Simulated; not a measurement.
TiRu under compression: one row to predict

It was relaxed at this level from a cell as deposited in COD.

Level of theory: DFT PBE, scalar-relativistic, plane waves, PAW. Settings of the last relaxation (2-atom cell): 420 eV, 18×18×18 k points, Gaussian smearing of 0.10 eV, no spin polarisation.

```cif
data_structure
_symmetry_space_group_name_H-M 'P 1'
_symmetry_Int_Tables_number 1
_cell_length_a 3.0813
_cell_length_b 3.0813
_cell_length_c 3.0813
_cell_angle_alpha 90.000
_cell_angle_beta 90.000
_cell_angle_gamma 90.000
_cell_volume 29.25
loop_
_atom_site_label
_atom_site_type_symbol
_atom_site_fract_x
_atom_site_fract_y
_atom_site_fract_z
_atom_site_occupancy
Ti1 Ti 0.50000 0.50000 0.50000 1
Ru1 Ru 0.00000 0.00000 0.00000 1
```

The cell was set to several volumes, with shape and atoms relaxed at each where symmetry leaves them free. Pressure is positive in compression, and energies count from the lowest row. No row has a gap on its mesh.

```csv
row,V (Å³/atom),P (GPa),ΔE (meV/atom)
1,12.872,36.01,176.4
2,13.311,?,?
3,13.750,15.15,39.2
4,14.189,6.97,9.2
5,14.627,-0.01,0.0
6,15.066,-5.94,8.4
7,15.505,-11.00,31.8
8,16.090,-16.58,82.6
```

Task: Find B = −V·ΔP/ΔV from rows 4 and 6 and from rows 1 and 3, and from the two its slope B′ and its value B0 at zero pressure.

Result: Rows 4 and 6 give −(14.189 + 15.066)/2 × (-5.94 − (6.97))/(15.066 − 14.189) = 215.3 GPa at a mean pressure of 0.51 GPa. Rows 1 and 3 give −(12.872 + 13.750)/2 × (15.15 − (36.01))/(13.750 − 12.872) = 316.2 GPa at a mean pressure of 25.58 GPa. So B′ = (316.2 − 215.3)/(25.58 − (0.51)) = 4.02 and B0 = 215.3 − 4.02 × (0.51) = 213.2 GPa. A third-order Birch–Murnaghan fit to all the energies gives B0 = 214.1 GPa and B′ = 4.3.

Task: Estimate the pressure and energy of row 2.

Result: From row 5, V0 = 14.627 × (1 + (-0.01)/213.2) = 14.626 Å³/atom. Murnaghan's form P = (B0/B′)·[(V0/V)^B′ − 1] gives (213.2/4.02) × [(14.626/13.311)^4.02 − 1] = 24.42 GPa; the computed pressure is 24.75 GPa, so the estimate is off by -0.33 GPa. The work of compression from row 3, with the mean of the two pressures, gives ΔE = 39.2 + (24.42 + 15.15)/2 × (13.750 − 13.311)/160.2 × 1000 = 93.4 meV/atom (1 eV/Å³ = 160.2 GPa); the computed value is 93.5 meV/atom.

All volumes keep the k mesh of the relaxed cell. A later test with randomly moved atoms came back to the same energy, though modes that don't fit the test's cell weren't probed.

Wall-clock times with 2 atoms in the input, where recorded: PBE single point (7 runs), 7.6 to 12 s each; PBE cell relaxation, 52 s. They ran on one thread of AMD EPYC (Zen 3). Launch command: `dft run input.yaml --threads 1 --pin off --max-ram 2560MiB --backend cpu --events-out ev --progress --plain --runs-dir out`. The times give a sense of scale, and aren't a controlled comparison. The hosts were shared, and the program was a development build.
